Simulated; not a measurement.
The system is Mo2C.

```
Mo C
1.0
     3.05605    0.00000    0.00000
    -1.52802    2.64662    0.00000
     0.00000    0.00000    4.63896
Mo C
2 1
Direct
  0.66667 0.33333 0.75023
  0.33333 0.66667 0.24977
  0.00000 0.00000 0.50000
```

The cell comes from a database or a generator and needn't be the stable form of this composition.

| Quantity | Value |
| --- | --- |
| Program | unnamed code |
| Task | relaxation of cell and atoms |
| Functional | HSE06 |
| Potentials or basis | built-in PAW |
| Cutoff | 420 eV (not typed: the program's choice for these potentials) |
| k mesh | 6 × 6 × 4 |
| Occupations | fermi-dirac, width 0.05 eV |
| Spin | no spin polarisation |

At the start: volume 12.51 Å³/atom.

Task: How do energy, volume and symmetry change on relaxing?

Result: It ends after 7 steps and the volume is 12.25 Å³/atom (-2.1 %); space group P-3m1 (No. 164, to 0.05 Å).

The path:
```csv
step,energy change (eV),largest force (eV/Å),volume (Å³)
1,0.0000,0.4585,37.52
2,-0.0058,0.3113,36.05
3,-0.0213,0.0339,36.77
4,-0.0214,0.0064,36.76
5,-0.0207,0.0066,36.76
6,-0.0207,0.0005,36.75
7,-0.0207,0.0004,36.75
```

Final structure:
```
CELL_PARAMETERS angstrom
3.03188 0.00000 0.00000
-1.51594 2.62569 0.00000
0.00000 0.00000 4.61653
ATOMIC_POSITIONS crystal
Mo 0.66667 0.33333 0.74885
Mo 0.33333 0.66667 0.25115
C 0.00000 0.00000 0.50000
```

Caveat: the k mesh is coarse (spacing up to 0.40 Å⁻¹), so the values aren't converged, least of all with exact exchange; the plane-wave basis is chosen anew once the cell has moved, so the energies of steps on either side of that aren't comparable; the PAW data sets come from PBE, with cores solved anew for the run's functional, which leaves a small shift of forces and pressure.

Timing: the HSE06 cell relaxation behind this (3 atoms in its input) took 2.7 min of wall time on one NVIDIA H100 GPU, with 2 threads of AMD EPYC 7R13 (Zen 3). The host was shared, so the time is rough. The program was a development build.
